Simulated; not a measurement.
Runs of the program on ZrS. Symmetry: Fm-3m, No. 225, cubic system. The conventional cell has a = 5.250 Å, b = 5.250 Å, c = 5.250 Å, α = 90.00°, β = 90.00°, γ = 90.00°. Around Zr (site symmetry m-3m) lie 6 S at 2.62 Å. Around S (site symmetry m-3m) lie 6 Zr at 2.62 Å.

```csv
task,level,cell,smearing,gap on the mesh (eV),pressure (GPa),relaxed volume (Å³/atom)
single point,PBE,as given,gaussian 0.018 eV,none,-1.7,-
relaxation of cell and atoms,RPBE+D3(BJ),relaxed,fermi-dirac 0.05 eV,-,0.0,(b)
single point,PBE,as given,gaussian 0.014 eV,none,-1.7,-
single point,PBE,as given,gaussian 0.016 eV,none,-1.7,-
relaxation of cell and atoms,PBE+D4,relaxed,fermi-dirac 0.05 eV,-,0.0,17.45
single point,PBE,as given,gaussian 0.021 eV,none,-1.7,-
single point,PBE,as given,gaussian 0.027 eV,none,-1.7,-
relaxation of cell and atoms,PBEsol+D3(BJ),relaxed,fermi-dirac 0.05 eV,-,0.0,16.68
single point,PBE,as given,gaussian 0.013 eV,none,-1.7,-
relaxation of cell and atoms,PBEsol+D4,relaxed,fermi-dirac 0.05 eV,-,0.0,(a)
single point,PBE,as given,gaussian 0.024 eV,none,-1.7,-
relaxation of cell and atoms,PBE+D3(BJ),relaxed,fermi-dirac 0.05 eV,-,0.0,17.25
```

Alike in all rows: potentials or basis built-in PAW; no spin polarisation; k mesh 9 × 9 × 9; cutoff (eV) 420.

**Question.** Estimate the missing entries.

**Answer.** (a) 17.02; (b) 14.79.

Caveats: the plane-wave basis is chosen anew once the cell has moved, so the energies of steps on either side of that aren't comparable (some runs); the PAW data sets come from PBE, with cores solved anew for the run's functional, which leaves a small shift of forces and pressure (some runs); the volume moved by over 15 % (some runs); the volume moved by -18 % from the deposited cell, more than functionals usually miss (some runs).

A k mesh can miss the band edges, and the runs leave out spin-orbit coupling on Zr.

A gap of «none» marks a metal or a gap under the smearing width.

Wall-clock times with 2 atoms in the input: PBE single point (7 runs), 0.5 to 1.1 s each; PBE+D3(BJ) cell relaxation, 1.8 s; PBE+D4 cell relaxation, 2 s; PBEsol+D4 cell relaxation, 2.1 s; PBEsol+D3(BJ) cell relaxation, 2.1 s; RPBE+D3(BJ) cell relaxation, 2.2 s. They ran on 2 threads of Arm Neoverse V1 or Intel Xeon 6975P-C (Granite Rapids). Launch command: `dft run input.yaml --threads 2 --pin off --max-ram 5632MiB --backend cpu --events-out ev --progress --plain --runs-dir out`. The times give a sense of scale, and aren't a controlled comparison. The hosts were shared, so the times are rough. The program was a development build.
